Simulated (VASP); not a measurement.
# TiS (P-6m2) in VASP: a series of runs

One crystal, TiS, is run at these levels: LDA; tasks: single point, relaxation of cell and atoms.

Everything below comes from runs of VASP 6.6.1. Logs are shortened: lines on timing, memory, paths and dates and some standing lists are left out, and cuts for length are marked.

## 1. Starting point

It takes space group P-6m2 (No. 187, hexagonal). Conventional cell: a = 3.268 Å, b = 3.268 Å, c = 3.220 Å, α = 90.00°, β = 90.00°, γ = 120.00°. Ti (site symmetry -6m2) has 6 S at 2.48 Å as nearest neighbours. S (site symmetry -6m2) is surrounded by 6 Ti at 2.48 Å.

The cell comes from a database or a generator and needn't be the stable form of this composition.

## 2. Single point, LDA (relaxed again under DFT LDA, scalar-relativistic, plane waves, PAW)

Contents of INCAR:

```
  PREC = Accurate
  ENCUT = 520
  EDIFF = 1E-6
  ISMEAR = 0
  SIGMA = 0.1
  LREAL = False
  LASPH = True
  NELM = 100
  ALGO = Fast
  ISIF = 2
  LWAVE = False
  LCHARG = False
  GGA = CA
  NBANDS = 16
```

Contents of KPOINTS:

```
Automatic mesh
0
Gamma
  15 15 14
```

Contents of POSCAR:

```
TiS
1.0
    3.1949128010      0.0000000000      0.0000000000
   -1.5974564005      2.7668756485      0.0000000000
    0.0000000000      0.0000000000      3.1595746393
Ti S
1 1
Direct
    0.6666666667      0.3333333333      0.0000000000
    0.0000000000      0.0000000000      0.5000000000
```

Potentials or basis: VASP PAW LDA potentials, release 64 (Ti_sv, S).

Run with:

```bash
$ cat potpaw_LDA.64/Ti_sv/POTCAR potpaw_LDA.64/S/POTCAR > POTCAR
$ mpirun -np 1 vasp_std > vasp.out
```

OUTCAR:

```text
PREC = Accurate
   ENCUT = 520
   EDIFF = 1E-6
   ISMEAR = 0
   LREAL = False
   LASPH = True
   NELM = 100
   ISIF = 2
   GGA = CA

 ion  position               nearest neighbor table
   1  0.667  0.333  0.000-   2 2.43   2 2.43   2 2.43   2 2.43   2 2.43   2 2.43
   2  0.000  0.000  0.500-   1 2.43   1 2.43   1 2.43   1 2.43   1 2.43   1 2.43

  LATTYP: Found a hexagonal cell.
 ALAT       =     3.1949128010
 C/A-ratio  =     0.9889392406

  Lattice vectors:

 A1 = (   3.1949128010,   0.0000000000,   0.0000000000)
 A2 = (  -1.5974564005,   2.7668756485,   0.0000000000)
 A3 = (   0.0000000000,   0.0000000000,   3.1595746393)

Analysis of symmetry for initial positions (statically):
=====================================================================
 Subroutine PRICEL returns:
 Original cell was already a primitive cell.

 Routine SETGRP: Setting up the symmetry group for a
 hexagonal supercell.

 Subroutine GETGRP returns: Found 12 space group operations
 (whereof 12 operations were pure point group operations)
 out of a pool of 24 trial point group operations.

The static configuration has the point symmetry D_3h.

Analysis of symmetry for dynamics (positions and initial velocities):
=====================================================================
 Subroutine PRICEL returns:
 Original cell was already a primitive cell.

 Routine SETGRP: Setting up the symmetry group for a
 hexagonal supercell.

 Subroutine GETGRP returns: Found 12 space group operations
 (whereof 12 operations were pure point group operations)
 out of a pool of 24 trial point group operations.

The dynamic configuration has the point symmetry D_3h.

 Subroutine INISYM returns: Found 12 space group operations
 (whereof 12 operations are pure point group operations),
 and found     1 'primitive' translations

----------------------------------------------------------------------------------------

                                     Primitive cell

  volume of cell :      27.9304

  direct lattice vectors                    reciprocal lattice vectors
     3.194912801  0.000000000  0.000000000     0.312997588  0.180709242  0.000000000
    -1.597456401  2.766875649  0.000000000     0.000000000  0.361418483  0.000000000
     0.000000000  0.000000000  3.159574639     0.000000000  0.000000000  0.316498299

  length of vectors
     3.194912801  3.194912801  3.159574639     0.361418483  0.361418483  0.316498299

  position of ions in fractional coordinates (direct lattice)
     0.666666667  0.333333333  0.000000000
     0.000000000  0.000000000  0.500000000

  ion indices of the primitive-cell ions
   primitive index   ion index
                 1           1
                 2           2

----------------------------------------------------------------------------------------

 KPOINTS: Automatic mesh

Automatic generation of k-mesh.
 Grid dimensions read from file:
 generate k-points for:   15   15   14

 Generating k-lattice:

  Cartesian coordinates                     Fractional coordinates (reciprocal lattice)
     0.020866506  0.012047283  0.000000000     0.066666667  0.000000000  0.000000000
     0.000000000  0.024094566  0.000000000     0.000000000  0.066666667  0.000000000
     0.000000000  0.000000000  0.022607021     0.000000000  0.000000000  0.071428571

  Length of vectors
     0.024094566  0.024094566  0.022607021

  Shift w.r.t. Gamma in fractional coordinates (k-lattice)
     0.000000000  0.000000000  0.000000000

 Subroutine IBZKPT returns following result:
 ===========================================

 Found    216 irreducible k-points:

 Following reciprocal coordinates:
            Coordinates               Weight
  0.000000  0.000000  0.000000      1.000000
  0.066667  0.000000  0.000000      6.000000
  0.133333  0.000000  0.000000      6.000000
  0.200000  0.000000  0.000000      6.000000
  0.266667  0.000000  0.000000      6.000000
  0.333333  0.000000  0.000000      6.000000
[... 16 lines left out ...]
  0.333333  0.200000  0.000000     12.000000
  0.400000  0.200000  0.000000      6.000000
 [... further k-points ...]
   k-points           NKPTS =    216   k-points in BZ     NKDIM =    216   number of bands    NBANDS=     16
   number of dos      NEDOS =    301   number of ions     NIONS =      2
   total plane-waves  NPLWV =  13824
   dimension x,y,z NGX =    24 NGY =   24 NGZ =   24
   dimension x,y,z NGXF=    48 NGYF=   48 NGZF=   48
   ions per type =               1   1
   NGX,Y,Z   is equivalent  to a cutoff of  12.49, 12.49, 12.63 a.u.
   NGXF,Y,Z  is equivalent  to a cutoff of  24.98, 24.98, 25.26 a.u.
 SYSTEM =  unknown system
   PREC   = accura    normal or accurate (medium, high low for compatibility)
   ISTART =      0    job   : 0-new  1-cont  2-samecut
   ICHARG =      2    charge: 1-file 2-atom 10-const
   ISPIN  =      1    spin polarized calculation?
   LNONCOLLINEAR =      F non collinear calculations
   LSORBIT =      F    spin-orbit coupling
   LASPH  =      T    aspherical Exc in radial PAW
   ENCUT  =  520.0 eV  38.22 Ry    6.18 a.u.   5.94  5.94  5.87*2*pi/ulx,y,z
   NELM   =    100;   NELMIN=  2; NELMDL= -5     # of ELM steps
   EDIFF  = 0.1E-05   stopping-criterion for ELM
[... 8 lines left out ...]
   TEBEG  =    0.0;   TEEND  =   0.0 temperature during run
   PSTRESS=    0.0 pullay stress
   NELECT =      18.0000    total number of electrons
   NUPDOWN=      -1.0000    fix difference up-down
   EMIN   =  10.00;   EMAX   =-10.00  energy-range for DOS
   EFERMI =   0.00;   METHOD = LEGACY
   ISMEAR =     0;   SIGMA  =   0.10  broadening in eV -4-tet -1-fermi 0-gaus
   EFERMI_NEDOS =   21; number of points for ismear=-14 and -15
   IALGO  =     68    algorithm
   IMIX   =      4    mixing-type and parameters
     AMIX     =   0.40;   BMIX     =  1.00
     AMIX_MAG =   1.60;   BMIX_MAG =  1.00
  volume/ion in A,a.u.               =      13.97        94.24
  Fermi-wavevector in a.u.,A,eV,Ry     =   1.414078  2.672219 27.206420  1.999615
  Thomas-Fermi vector in A             =   2.535657
   LORBIT       =      0    0 simple, 1 ext, 2 COOP (PROOUT), +10 PAW based schemes
   GGA     = CA    functional components
   LHFCALC =     F    Hartree Fock is set to
   AEXX    =    0.0000 exact exchange contribution
   IVDW    =     0    specifies the selected vdW correction
   LEPSILON=     F    determine dielectric tensor
   LRPA    =     F    only Hartree local field effects (RPA)
 non-spin polarized calculation
 RMM-DIIS sequential band-by-band and
 Gauss-broadening in eV      SIGMA  =   0.10
  energy-cutoff  :      520.00
  volume of cell :       27.93
 maximum number of plane-waves:       769
 NGX is ok and might be reduce to    24
   NGX = 11   NGY = 11   NGZ = 11

 number of electron      18.0000000 magnetization

 Free energy of the ion-electron system (eV)
  ---------------------------------------------------
  ext. energy  EPLUGINS =         0.00000000
  ---------------------------------------------------
  free energy    TOTEN  =       -16.63429336 eV

  energy without entropy =      -16.63286627  energy(sigma->0) =      -16.63357982

 E-fermi :  10.3868     XC(G=0): -12.2964

 val. band max:       10.3862196696   @ k =   0.0667   0.0000   0.4286
 cond. band min:      10.3932515309   @ k =   0.3333   0.3333   0.0000
 fundamental gap:      0.0070318612
 Fermi energy:        10.3867706706

 k-point     1 :       0.0000    0.0000    0.0000
  band No.  band energies     occupation
      1     -45.9633      2.00000
      2     -22.6811      2.00000
      3     -22.4820      2.00000
      4     -22.4820      2.00000
      5      -5.5464      2.00000
      6       7.2515      2.00000
[... 8 lines left out ...]
     15      18.6684      0.00000
     16      19.1416      0.00000

 k-point     2 :       0.0667    0.0000    0.0000
  band No.  band energies     occupation
      1     -45.9619      2.00000
      2     -22.6794      2.00000
      3     -22.4943      2.00000
      4     -22.4847      2.00000
      5      -5.4815      2.00000
      6       6.9410      2.00000
[... 8 lines left out ...]
     15      18.3739      0.00000
     16      19.3684      0.00000

 k-point     3 :       0.1333    0.0000    0.0000
  band No.  band energies     occupation
      1     -45.9580      2.00000
      2     -22.6746      2.00000
      3     -22.5290      2.00000
      4     -22.4922      2.00000
      5      -5.2922      2.00000
      6       6.2472      2.00000
[... 8 lines left out ...]
     15      18.1600      0.00000
     16      20.0034      0.00000

 k-point     4 :       0.2000    0.0000    0.0000
  band No.  band energies     occupation
      1     -45.9523      2.00000
      2     -22.6675      2.00000
      3     -22.5796      2.00000
      4     -22.5033      2.00000
      5      -4.9953      2.00000
      6       5.3973      2.00000
[... 8 lines left out ...]
     15      18.4111      0.00000
     16      20.2117      0.00000

 k-point     5 :       0.2667    0.0000    0.0000
  band No.  band energies     occupation
      1     -45.9458      2.00000
      2     -22.6594      2.00000
      3     -22.6371      2.00000
      4     -22.5160      2.00000
      5      -4.6213      2.00000
      6       4.5227      2.00000
[... 8 lines left out ...]
     15      18.9670      0.00000
     16      20.5895      0.00000

 k-point     6 :       0.3333    0.0000    0.0000
  band No.  band energies     occupation
      1     -45.9395      2.00000
      2     -22.6916      2.00000
      3     -22.6517      2.00000
      4     -22.5281      2.00000
      5      -4.2187      2.00000
      6       3.7214      2.00000
[... 8 lines left out ...]
     15      19.0426      0.00000
     16      21.2319      0.00000
[... 267 lines left out ...]
 k-point    21 :       0.2000    0.2000    0.0000
  band No.  band energies     occupation
      1     -45.9380      2.00000
      2     -22.6799      2.00000
      3     -22.6498      2.00000
      4     -22.5562      2.00000
      5      -4.1269      2.00000
      6       3.9324      2.00000
[... 8 lines left out ...]
     15      19.1913      0.00000
     16      21.1949      0.00000

 k-point    22 :       0.2667    0.2000    0.0000
  band No.  band energies     occupation
      1     -45.9333      2.00000
      2     -22.7059      2.00000
      3     -22.6441      2.00000
      4     -22.5792      2.00000
      5      -3.7933      2.00000
      6       3.5333      2.00000
[... 8 lines left out ...]
     15      19.6656      0.00000
     16      21.0197      0.00000

 k-point    23 :       0.3333    0.2000    0.0000
  band No.  band energies     occupation
      1     -45.9302      2.00000
      2     -22.7221      2.00000
      3     -22.6402      2.00000
      4     -22.5960      2.00000
      5      -3.5442      2.00000
      6       3.2556      2.00000
[... 8 lines left out ...]
     15      19.8548      0.00000
     16      20.9562      0.00000

 k-point    24 :       0.4000    0.2000    0.0000
  band No.  band energies     occupation
      1     -45.9291      2.00000
      2     -22.7277      2.00000
      3     -22.6388      2.00000
      4     -22.6022      2.00000
      5      -3.4507      2.00000
      6       3.1541      2.00000
[... 8 lines left out ...]
     15      19.8843      0.00000
     16      20.9482      0.00000

 [... further k-points ...]
[... 5 lines left out ...]
  --------------------------------------------------------------------------------------
  -------------------------------------------------------------------------------------
  Total        0.0522641      0.0522641      0.0791543      0.0000000      0.0000000      0.0000000
  in kB        2.9980342      2.9980342      4.5405443      0.0000000      0.0000000      0.0000000
  external PRESSURE =       3.5122042 kB  Pullay stress =       0.0000000 kB

 VOLUME and BASIS-vectors are now :
 -----------------------------------------------------------------------------
  energy-cutoff  :      520.00
  volume of cell :       27.93
      direct lattice vectors                 reciprocal lattice vectors
     3.194912801  0.000000000  0.000000000     0.312997588  0.180709242  0.000000000
    -1.597456401  2.766875649  0.000000000     0.000000000  0.361418483  0.000000000
     0.000000000  0.000000000  3.159574639     0.000000000  0.000000000  0.316498299

 POSITION                                       TOTAL-FORCE (eV/Angst)
 -----------------------------------------------------------------------------------
      1.59746      0.92229      0.00000        -0.000000      0.000000      0.000000
      0.00000      0.00000      1.57979         0.000000     -0.000000      0.000000
 -----------------------------------------------------------------------------------
    total drift:                               -0.000000      0.000000      0.000000

  FREE ENERGIE OF THE ION-ELECTRON SYSTEM (eV)
  ---------------------------------------------------
  free  energy   TOTEN  =       -16.6342933614 eV

  energy  without entropy=      -16.6328662741  energy(sigma->0) =      -16.63357982
```

It took 3.3 min on 1 thread of AMD EPYC 7R43 (Zen 3), shared host; peak memory 0.16 GiB.

Results:

- Free energy: -16.6343 eV
- Pressure: 0.4 GPa
- Band gap on the k mesh: none (metal or under the smearing width)

Levels at points of the mesh, in eV from the Fermi level:
| k point | band 6 | band 7 | band 8 | band 9 | band 10 | band 11 | band 12 | band 13 |
| --- | --- | --- | --- | --- | --- | --- | --- | --- |
| (0.00, 0.00, 0.00) | -3.14 | -3.14 | -2.63 | -2.31 | 1.42 | 1.42 | 2.94 | 2.94 |
| (0.00, 0.00, 0.50) | -8.10 | -2.57 | -2.57 | -0.05 | -0.05 | 1.90 | 2.05 | 2.05 |

[end of part 1 of 2]
